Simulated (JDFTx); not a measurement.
# MgBr2 (P-3m1) in JDFTx: reference runs

Aim: a first look at MgBr2 with PBEsol, on the cell as given and on a disturbed one.

All numbers are computed with JDFTx 1.7.0 (patched build); they aren't measurements. Logs are shortened: lines on timing, memory, paths and dates and some standing lists are left out, and cuts for length are marked. The log counts tension as positive stress, the text compression.

**1. Starting point**

It takes space group P-3m1 (No. 164, trigonal). The conventional cell has a = 3.810 Å, b = 3.810 Å, c = 6.260 Å, α = 90.00°, β = 90.00°, γ = 120.00°. Around Br (site symmetry 3m) lie 3 Mg at 2.70 Å. Mg (site symmetry -3m) has 6 Br at 2.70 Å as nearest neighbours.

**2. Single point, PBEsol**

File MgBr2.in:

```
lattice \
    7.1998565348    -3.5999282674     0.0000000000 \
    0.0000000000     6.2352586627     0.0000000000 \
    0.0000000000     0.0000000000    11.8296855402
coords-type Lattice
ion Br     0.6666666667     0.3333333333     0.7500000000 1
ion Br     0.3333333333     0.6666666667     0.2500000000 1
ion Mg     0.0000000000     0.0000000000     0.0000000000 1

ion-species pseudo/Br.upf
ion-species pseudo/Mg.upf
elec-cutoff 42 336
elec-ex-corr gga-PBEsol
kpoint-folding 8 8 5
elec-smearing Fermi 0.0018374661
elec-n-bands 18
electronic-SCF nIterations 100 energyDiffThreshold 1e-09
electronic-minimize nIterations 30 energyDiffThreshold 1e-7
converge-empty-states yes
forces-output-coords Cartesian

dump-name run.$VAR
dump End Ecomponents EigStats BandEigs Kpoints Forces Stress
```

Potentials or basis: PseudoDojo-SR-PBEsol-0.4.1-standard with smoothed tails.

Command:

```sh
$ jdftx -c 1 -i MgBr2.in -o MgBr2.out
```

Standard output:

```text
*************** JDFTx 1.7.0 (patched build) ***************

Input parsed successfully to the following command list (including defaults):
[... the input with its defaults ...]

---------- Setting up symmetries ----------

Found 24 point-group symmetries of the bravais lattice
Found 12 space-group symmetries with basis
Applied RMS atom displacement 3.39405e-10 bohrs to make symmetries exact.

---------- Initializing the Grid ----------
R =
[      7.19986     -3.59993            0  ]
[            0      6.23526            0  ]
[            0            0      11.8297  ]
unit cell volume = 531.07
G =
[   0.872682   0.503843         -0  ]
[          0    1.00769          0  ]
[          0         -0   0.531137  ]
Minimum fftbox size, Smin = [  60  60  100  ]
Chosen fftbox size, S = [  60  60  100  ]

---------- Initializing tighter grid for wavefunction operations ----------
R =
[      7.19986     -3.59993            0  ]
[            0      6.23526            0  ]
[            0            0      11.8297  ]
unit cell volume = 531.07
G =
[   0.872682   0.503843         -0  ]
[          0    1.00769          0  ]
[          0         -0   0.531137  ]
Minimum fftbox size, Smin = [  44  44  72  ]
Chosen fftbox size, S = [  48  48  72  ]

---------- Exchange Correlation functional ----------
Initalized PBEsol GGA exchange.
Initalized PBEsol GGA correlation.

---------- Setting up pseudopotentials ----------
Width of ionic core gaussian charges (only for fluid interactions / plotting) set to 0

Reading pseudopotential file 'pseudo/Br.upf':
  'Br' pseudopotential, 'PBESOL' functional
  Generated using ONCVPSP code by D. R. Hamann
  7 valence electrons, 2 orbitals, 6 projectors, 1001 radial grid points, with lMax = 2
    4S    l: 0   occupation:  2.0   eigenvalue: -0.739906
    4P    l: 1   occupation:  5.0   eigenvalue: -0.288675
  Core radius for overlap checks: 1.88 bohrs.

Reading pseudopotential file 'pseudo/Mg.upf':
  'Mg' pseudopotential, 'PBESOL' functional
  Generated using ONCVPSP code by D. R. Hamann
  10 valence electrons, 3 orbitals, 4 projectors, 1001 radial grid points, with lMax = 1
    2S    l: 0   occupation:  2.0   eigenvalue: -2.925002
    2P    l: 1   occupation:  6.0   eigenvalue: -1.710720
    3S    l: 0   occupation:  2.0   eigenvalue: -0.171965
  Core radius for overlap checks: 1.50 bohrs.

Initialized 2 species with 3 total atoms.

Folded 1 k-points by 8x8x5 to 320 k-points.

---------- Setting up k-points, bands, fillings ----------
Reduced to 40 k-points under symmetry.
Computing the number of bands and number of electrons
Calculating initial fillings.
nElectrons:  24.000000   nBands: 18   nStates: 40

----- Setting up reduced wavefunction bases (one per k-point) -----
average nbasis = 6904.591 , ideal nbasis = 6904.297

---------- Setting up ewald sum ----------
Optimum gaussian width for ewald sums = 2.690133 bohr.
Real space sum over 1521 unit cells with max indices [  6  6  4  ]
Reciprocal space sum over 2873 terms with max indices [  6  6  8  ]

---------- Allocating electronic variables ----------
Initializing wave functions:  linear combination of atomic orbitals
Note: number of bands (18) exceeds available atomic orbitals (13)
Br pseudo-atom occupations:   s ( 2 )  p ( 5 )
Mg pseudo-atom occupations:   s ( 2 2 )  p ( 6 )
	FillingsUpdate:  mu: +0.214547669  nElectrons: 24.000000
LCAOMinimize: Iter:   0  F: -86.4181853652072220  |grad|_K:  2.686e-03  alpha:  1.000e+00
	FillingsUpdate:  mu: +0.215995492  nElectrons: 24.000000
LCAOMinimize: Iter:   1  F: -86.4508857677964784  |grad|_K:  8.140e-05  alpha:  6.428e-01  linmin: -1.995e-02  cgtest:  4.679e-02
LCAOMinimize: Encountered beta<0, resetting CG.
	FillingsUpdate:  mu: +0.215523148  nElectrons: 24.000000
LCAOMinimize: Iter:   2  F: -86.4509215014833217  |grad|_K:  3.056e-06  alpha:  8.334e-01  linmin:  3.523e-02  cgtest: -1.216e-01
	FillingsUpdate:  mu: +0.215530855  nElectrons: 24.000000
LCAOMinimize: Iter:   3  F: -86.4509215522059549  |grad|_K:  7.467e-07  alpha:  8.548e-01  linmin:  1.421e-04  cgtest:  8.025e-02
	FillingsUpdate:  mu: +0.215532493  nElectrons: 24.000000
LCAOMinimize: Iter:   4  F: -86.4509215548504102  |grad|_K:  5.406e-08  alpha:  7.320e-01  linmin: -3.733e-04  cgtest: -4.046e-03
LCAOMinimize: Converged (|Delta F|<1.000000e-06 for 2 iters).

-------- Electronic minimization -----------
Will mix electronic density at each iteration.
	FillingsUpdate:  mu: +0.215532493  nElectrons: 24.000000
	FillingsUpdate:  mu: +0.200400923  nElectrons: 24.000000
SCF: Cycle:  0   F: -86.427209497668372   dF: +2.371e-02   |Residual|: 1.650e-01   |deigs|: 1.401e-01
	FillingsUpdate:  mu: +0.201932354  nElectrons: 24.000000
SCF: Cycle:  1   F: -86.543441596006716   dF: -1.162e-01   |Residual|: 5.406e-02   |deigs|: 2.491e-02
	FillingsUpdate:  mu: +0.204499261  nElectrons: 24.000000
SCF: Cycle:  2   F: -86.566278618298185   dF: -2.284e-02   |Residual|: 1.805e-02   |deigs|: 1.491e-02
	FillingsUpdate:  mu: +0.206663685  nElectrons: 24.000000
SCF: Cycle:  3   F: -86.567135694699800   dF: -8.571e-04   |Residual|: 5.599e-03   |deigs|: 4.848e-03
	FillingsUpdate:  mu: +0.207630290  nElectrons: 24.000000
SCF: Cycle:  4   F: -86.567243699302097   dF: -1.080e-04   |Residual|: 2.875e-03   |deigs|: 2.015e-03
	FillingsUpdate:  mu: +0.208331272  nElectrons: 24.000000
SCF: Cycle:  5   F: -86.567250841282757   dF: -7.142e-06   |Residual|: 5.015e-04   |deigs|: 7.210e-04
	FillingsUpdate:  mu: +0.208444567  nElectrons: 24.000000
SCF: Cycle:  6   F: -86.567251508375747   dF: -6.671e-07   |Residual|: 2.340e-04   |deigs|: 1.005e-04
	FillingsUpdate:  mu: +0.208463345  nElectrons: 24.000000
SCF: Cycle:  7   F: -86.567251601600901   dF: -9.323e-08   |Residual|: 1.236e-04   |deigs|: 4.982e-05
	FillingsUpdate:  mu: +0.208473838  nElectrons: 24.000000
SCF: Cycle:  8   F: -86.567251623519311   dF: -2.192e-08   |Residual|: 1.580e-05   |deigs|: 1.357e-05
	FillingsUpdate:  mu: +0.208475456  nElectrons: 24.000000
SCF: Cycle:  9   F: -86.567251626884271   dF: -3.365e-09   |Residual|: 9.324e-06   |deigs|: 5.342e-06
	FillingsUpdate:  mu: +0.208475388  nElectrons: 24.000000
SCF: Cycle: 10   F: -86.567251627960104   dF: -1.076e-09   |Residual|: 3.477e-06   |deigs|: 7.459e-06
	FillingsUpdate:  mu: +0.208474810  nElectrons: 24.000000
SCF: Cycle: 11   F: -86.567251628240484   dF: -2.804e-10   |Residual|: 1.053e-06   |deigs|: 3.853e-06
	FillingsUpdate:  mu: +0.208474681  nElectrons: 24.000000
SCF: Cycle: 12   F: -86.567251628333793   dF: -9.331e-11   |Residual|: 7.143e-07   |deigs|: 2.821e-06
SCF: Converged (|Delta E|<1.000000e-09 for 2 iters).

Setting wave functions to eigenvectors of Hamiltonian
Converging empty states (this may take a while): |deigs|: 7.885e-06

# Stress tensor in Cartesian coordinates [Eh/a0^3]:
[  2.12036e-05            0            0  ]
[            0  2.12036e-05            0  ]
[            0            0  5.20538e-05  ]

# Ionic positions in lattice coordinates:
ion Br   0.666666666666667   0.333333333333333   0.750000000000000 1
ion Br   0.333333333333333   0.666666666666667   0.250000000000000 1
ion Mg   0.000000000000000  -0.000000000000000   0.000000000000000 1

# Forces in Cartesian coordinates:
force Br   0.000000000000000   0.000000000000000   0.007730996752002 1
force Br  -0.000000000000000  -0.000000000000000  -0.007730996752001 1
force Mg  -0.000000000000000   0.000000000000000  -0.000000000000000 1

# Energy components:
   Eewald =      -44.9801513105010784
       EH =       30.6655258210657351
     Eloc =      -87.4679125966900131
      Enl =      -13.6458121241253032
      Exc =      -18.1196178371351557
 Exc_core =        4.3349430969937108
       KE =       42.6457733220583179
-------------------------------------
     Etot =      -86.5672516283337927
       TS =        0.0000000000000066
-------------------------------------
        F =      -86.5672516283337927

IonicMinimize: Iter:   0  F: -86.567251628333793  |grad|_K:  3.644e-03
IonicMinimize: None of the convergence criteria satisfied after 0 iterations.

#--- Lowdin population analysis ---
# oxidation-state Br -0.597 -0.597
# oxidation-state Mg +1.400

Dumping 'run.eigStats' ...
	eMin: -2.620661 at state 2 ( [ +0.000000 +0.000000 +0.400000 ] spin 0 )
	HOMO: +0.102266 at state 0 ( [ +0.000000 +0.000000 +0.000000 ] spin 0 )
	mu  : +0.208475
	LUMO: +0.253527 at state 0 ( [ +0.000000 +0.000000 +0.000000 ] spin 0 )
	eMax: +0.509308 at state 16 ( [ +0.000000 +0.375000 -0.400000 ] spin 0 )
	HOMO-LUMO gap: +0.151260
	Optical gap  : +0.151260 at state 0 ( [ +0.000000 +0.000000 +0.000000 ] spin 0 )
Done!
[note: mu as printed may lie anywhere between the filled and the empty levels]
```

It took 3.4 min on 1 thread of AMD EPYC 7R43 (Zen 3), shared host; peak memory 0.31 GiB.

What came out:

* Free energy: -2355.6149 eV
* Pressure: -0.9 GPa
* Largest force: 0.398 eV/Å
* Band gap on the k mesh: 4.12 eV, direct
* Loewdin charges: Br -0.60; Mg +1.40 e

Forces in eV/Å, atoms in the order of the input:
```
Br   0.000  0.000  0.398
Br   0.000  0.000 -0.398
Mg   0.000  0.000  0.000
```

Stress tensor (GPa, compression positive):
```
-0.62  0.00  0.00
 0.00 -0.62  0.00
 0.00  0.00 -1.53
```

Caveat: the atomic charges don't sum to the cell's charge; an odd mesh through Γ misses points on the zone boundary, where band edges often lie; the cell's inner coordinates are idealised or old, which leaves forces on the atoms; this functional lacks dispersion, which binds the layers, so the pressure and a relaxed spacing across them are unreliable.

**3. Single point, PBEsol (atoms moved at random, drawn with an rms of 0.05 Å)**

Edit MgBr2.in of step 2 so:

```diff
@@ -5,5 +5,5 @@
 coords-type Lattice
-ion Br     0.6666666667     0.3333333333     0.7500000000 1
-ion Br     0.3333333333     0.6666666667     0.2500000000 1
-ion Mg     0.0000000000     0.0000000000     0.0000000000 1
+ion Br     0.6549160000     0.3259230000     0.7523520000 1
+ion Br     0.3241650000     0.6640810000     0.2571810000 1
+ion Mg     0.0017670000     0.0069860000    -0.0037760000 1
 
@@ -22,2 +22,2 @@
 dump-name run.$VAR
-dump End Ecomponents EigStats BandEigs Kpoints Forces Stress
+dump End Ecomponents EigStats BandEigs Kpoints Forces Stress ElecDensity Dtot KEdensity
```

Potentials or basis: PseudoDojo-SR-PBEsol-0.4.1-standard with smoothed tails.

Command:

```sh
$ jdftx -c 1 -i MgBr2.in -o MgBr2.out
```

Wall time 14 min (1 thread of AMD EPYC 7R43 (Zen 3), shared host); peak memory 1.1 GiB.

It converged, with:

| Item | Value |
| --- | --- |
| Free energy | -2355.5891 eV |
| Pressure | -1.1 GPa |
| Largest force | 0.653 eV/Å |
| Band gap on the k mesh | 4.02 eV, direct |
| Loewdin charges | Br -0.59, -0.60; Mg +1.40 e |

Forces in eV/Å, atoms in the order of the input:
```
Br   0.044  0.077  0.297
Br   0.021  0.026 -0.652
Mg  -0.064 -0.104  0.356
```

Stress tensor (GPa, compression positive):
```
-0.68  0.04 -0.07
 0.04 -0.78 -0.13
-0.07 -0.13 -1.98
```

Levels at points of the mesh, in eV from the valence-band top:
```csv
k point,band 9,band 10,band 11,band 12,band 13,band 14,band 15,band 16
"(0.00, 0.00, 0.00)",-0.52,-0.05,-0.02,0.00,4.02,5.83,8.88,8.93
"(0.00, 0.50, 0.00)",-1.91,-1.34,-0.97,-0.43,5.29,6.34,6.76,8.80
"(0.50, 0.00, 0.00)",-1.93,-1.32,-0.94,-0.44,5.29,6.36,6.68,8.80
"(0.50, 0.50, 0.00)",-1.93,-1.32,-0.94,-0.43,5.28,6.34,6.70,8.80
```

Caveat: the atomic charges don't sum to the cell's charge; an odd mesh through Γ misses points on the zone boundary, where band edges often lie; the cell's inner coordinates are idealised or old, which leaves forces on the atoms.
